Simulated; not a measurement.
Runs of the program on RbBr. The structure is cubic, space group Fm-3m (No. 225). Conventional cell: a = 6.854 Å, b = 6.854 Å, c = 6.854 Å, α = 90.00°, β = 90.00°, γ = 90.00°. Rb (site symmetry m-3m) has 6 Br at 3.43 Å as nearest neighbours. Around Br (site symmetry m-3m) lie 6 Rb at 3.43 Å.

```csv
task,level,cutoff (eV),basis error allowed,gap on the mesh (eV),pressure (GPa)
single point,PBEsol,119,0.001 eV/atom,4.21,-0.1
band structure,PBEsol,119,0.001 eV/atom,4.21,-0.1
band structure,LDA,119,0.001 eV/atom,3.95,-1.2
band structure,r2SCAN,119,0.001 eV/atom,(a),0.5
```

Alike in all rows: potentials or basis all-electron LAPW, scalar-relativistic; no spin polarisation; cell as given; k mesh 7 × 7 × 7; smearing fermi-dirac 0.05 eV.

**Question.** Estimate the missing entries.

**Answer.** (a) 4.97.

Caveats: an odd mesh through Γ misses points on the zone boundary, where band edges often lie (some runs).

A k mesh can miss the band edges, and the runs leave out spin-orbit coupling on Br, Rb.

Wall-clock times with 2 atoms in the input: LDA band structure, 6.9 s; PBEsol single point, 7.2 s; PBEsol band structure, 7.8 s; r2SCAN band structure, 9.8 s. They ran on one thread of Arm Neoverse N1 or Arm Neoverse V1. This isn't a like-for-like benchmark. The hosts were shared, and the program was a development build.
